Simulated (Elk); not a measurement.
# Run record: optical spectra of ZrOs (Pm-3m)

Computed with LDA, all-electron APW+lo in Elk 11.2.3 with local patches, scalar-relativistic; not a measurement.

The folder already holds the converged ground state and the states on this k mesh.

The species files are Elk's own with the sphere radii set to Zr 2.37, Os 2.55 bohr.

Command line:

```sh
OMP_NUM_THREADS=1 elk
```

Input file:

```
tasks
  121

xctype
  3

rgkmax
  7.5

gmaxvr
  14.0

lmaxapw
  9

lmaxo
  7

lmaxi
  2

nrmtscf
  1.5

lradstp
  4

nempty
  13

epspot
  1e-06

epsengy
  0.0001

maxscl
  150

swidth
  0.005

lorbcnd
  .true.

nxlo
  3

intraband
  .true.

sppath
  './'

avec
  6.16617634465 0.00000000000 0.00000000000
  0.00000000000 6.16617634465 0.00000000000
  0.00000000000 0.00000000000 6.16617634465

atoms
  2
  'Zr.in'
  1
  0.500000000000 0.500000000000 0.500000000000   0.000 0.000 0.000
  'Os.in'
  1
  0.000000000000 0.000000000000 0.000000000000   0.000 0.000 0.000

ngridk
  16 16 16

wplot
  125 100 0
  0.007350 0.926083

optcomp
  1 1
  2 2
  3 3
```

Output:

```
| Elk code version 11.2.3 started |

| Current task : 121 |

Info(findsymcrys): atomic basis shift (lattice) :
  0.5000000000      0.5000000000      0.5000000000
See GEOMETRY.OUT for new atomic positions

Info(dielectric):
 dielectric tensor written to EPSILON_ij.OUT
 optical conductivity written to SIGMA_ij.OUT
 plasma frequency written to PLASMA_ij.OUT
 for components
  i = 1, j = 1
  i = 2, j = 2
  i = 3, j = 3

| Elk code stopped |
```

The tasks finished; they iterate nothing.

Optical constants:

Independent-particle optical response of a crystal from Kohn-Sham bands on the k mesh, Lorentzian lines, Drude term, no local fields or excitons; Cartesian axes as in the input; normal incidence from vacuum, light polarised along x.

```json
{
 "Line width": "0.1361 eV",
 "Further gaussian width": "0.3 eV"
}
```

```tsv
photon energy (eV)	refractive index	extinction	reflectivity	loss function	absorption (×10⁵ cm⁻¹)
0.8	3.45	3.981	0.6129	0.0357	3.228
1.6	4.889	2.639	0.5304	0.0271	4.28
2.4	4.427	3.295	0.5607	0.0315	8.015
3.2	3.586	3.388	0.5588	0.041	10.99
4	2.942	3.399	0.5656	0.049	13.78
4.8	2.267	3.147	0.5592	0.0631	15.31
5.6	2.06	2.917	0.539	0.0739	16.56
6.4	1.613	2.984	0.5899	0.0727	19.36
7.2	1.081	2.641	0.6175	0.0861	19.27
8	0.867	2.273	0.5992	0.1125	18.43
8.8	0.7	1.937	0.5783	0.1508	17.27
9.6	0.632	1.609	0.5186	0.2277	15.66
10.4	0.709	1.332	0.3959	0.3643	14.04
11.2	0.779	1.158	0.3082	0.4759	13.14
12	0.888	1.108	0.2586	0.4841	13.47
12.8	0.823	1.041	0.253	0.5525	13.51
13.6	0.922	0.841	0.162	0.6396	11.59
14.4	1.143	0.875	0.1468	0.4657	12.78
15.2	1.132	1.028	0.1918	0.4254	15.84
16	1.068	1.124	0.2288	0.4155	18.22
16.8	0.937	1.168	0.2672	0.4354	19.88
17.6	0.735	1.169	0.3285	0.4725	20.86
18.4	0.549	0.971	0.3431	0.6892	18.1
19.2	0.556	0.775	0.2639	1.041	15.08
20	0.605	0.62	0.1825	1.334	12.56
20.8	0.745	0.587	0.1207	1.081	12.37
21.6	0.693	0.633	0.1514	1.13	13.86
22.4	0.61	0.493	0.1394	1.59	11.19
23.2	0.7	0.347	0.07	1.305	8.16
24	0.822	0.309	0.0372	0.8544	7.513
24.8	0.883	0.29	0.0269	0.6865	7.281
```

Dielectric function:

* Line width: 0.1361 eV
* Further gaussian width: 0.3 eV

```
photon energy (eV)  dielectric real xx  dielectric imag xx
               1.2               12.98                23.3
               2.4               8.742               29.18
               3.6              -0.662               22.16
               4.8               -4.76               14.27
                 6              -5.241                11.3
               7.2              -5.805               5.709
               8.4              -3.864               3.228
               9.6               -2.19               2.035
              10.8              -1.035               1.841
                12              -0.438               1.968
              13.2              -0.166               1.554
              14.4                0.54               2.001
              15.6               0.083               2.383
              16.8              -0.485               2.189
                18              -0.831               1.348
              19.2              -0.291               0.862
              20.4               0.137               0.768
              21.6                0.08               0.878
              22.8               0.255               0.529
                24                0.58               0.508
```

Optical peaks:

A zero of eps1 gives a sharp plasmon only where eps2 is small.

```json
{
  "Window top": "25 eV",
  "Line width": "0.1361 eV",
  "Further gaussian width": "0.3 eV",
  "ε₁ rises through zero at x": "0.85, 13.41, 20.04 eV",
  "ε₂ there x": "26.57, 1.53, 0.75",
  "Plasma energy (x, y, z)": "4.937, 4.937, 4.937 eV",
  "Reflectivity at 1 eV, x-polarised": "0.5302",
  "Reflectivity at 2 eV, x-polarised": "0.5498",
  "Reflectivity at 3 eV, x-polarised": "0.5609"
}
```

Keep in mind: no spin-orbit coupling on heavy atoms; this read-out of Elk was held against a second program or published values on a few crystals only; spectra summed at the mesh points alone.

It took 26 s on 1 thread of Arm Neoverse V2, on a shared host, peak memory 0.05 GiB.
